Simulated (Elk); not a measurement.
# Mg K-edge absorption of SmMg

```
Sm Mg
1.0
     3.83200    0.00000    0.00000
     0.00000    3.83200    0.00000
     0.00000    0.00000    3.83200
Sm Mg
1 1
Cartesian
  1.9160 1.9160 1.9160
  0.0000 0.0000 0.0000
```

Atoms are numbered in the order listed.

The conventional cell has a = 3.832 Å, b = 3.832 Å, c = 3.832 Å, α = 90.00°, β = 90.00°, γ = 90.00°. Sm (atom 1) is surrounded by 8 Mg at 3.32 Å. Around Mg (atom 2) lie 8 Sm at 3.32 Å.

The cell is COD entry 1523335, as deposited and not checked against the literature; nothing was relaxed.

Where the f shell is localised, expect the real compound to differ from this run without U.

Runs of this kind can end on a higher state of the open shell or of the magnetic order, so this needn't be the ground state of the method.

No spin–orbit coupling, which matters for the heavy atoms here.

All numbers below come from DFT, PBE, all-electron APW+lo, Dirac cores, scalar-relativistic bands in Elk 11.2.3 with local patches.

Settings: a Γ-centred 9×9×9 k mesh, Fermi–Dirac smearing of 0.272 eV, R·Kmax = 8 on the mean sphere radius, lmax = 10, spin-polarised from start moments Sm1 up, ending with a cell moment of 6.16 μB; Elk's stock basis has no local orbital for empty d or f shells, so empty levels can lie too high; no run of a second program bears this one out, and levels, gaps and moments can depend on Elk's basis and start.

The Mg 1s shell is put among the bands by a local orbital, and Im ε is summed over dipole transitions between independent particles: no core hole and no many-body shifts, Lorentzian width 0.27 eV, then smoothed by a Gaussian of σ = 0.45 eV. The mean is that of the xx, yy and zz components. Energies count from the threshold (the core level to the lowest empty state), 1255 eV on the Kohn–Sham scale; measured edges lie higher. Heights depend on the basis, and the smearing of the occupations adds weight just under the threshold. Peak positions grow less certain, by 1 to 2 eV, past some 12 eV over an onset, and fine ripples come from the finite k mesh.

Where do the distinct peaks (prominence of 5 units or more within the range shown) of the orientation-averaged spectrum lie (height, with the largest as 100)?

2.4 eV (51), 11.1 eV (100).

Tabulate the spectrum, scaled to 100 at the maximum of the mean.


```tsv
E − threshold (eV)	mean
-1.4	5
-0.5	19
0.5	41
1.4	41
2.4	51
3.3	36
4.3	25
5.2	35
6.2	51
7.1	63
8.1	76
9.0	83
10.0	92
10.9	100
11.9	97
12.8	89
13.8	72
14.7	61
15.7	47
16.7	35
17.6	41
```

Timing: the Elk run behind this (2 atoms in its input) took 4 min on one thread (processor not recorded).
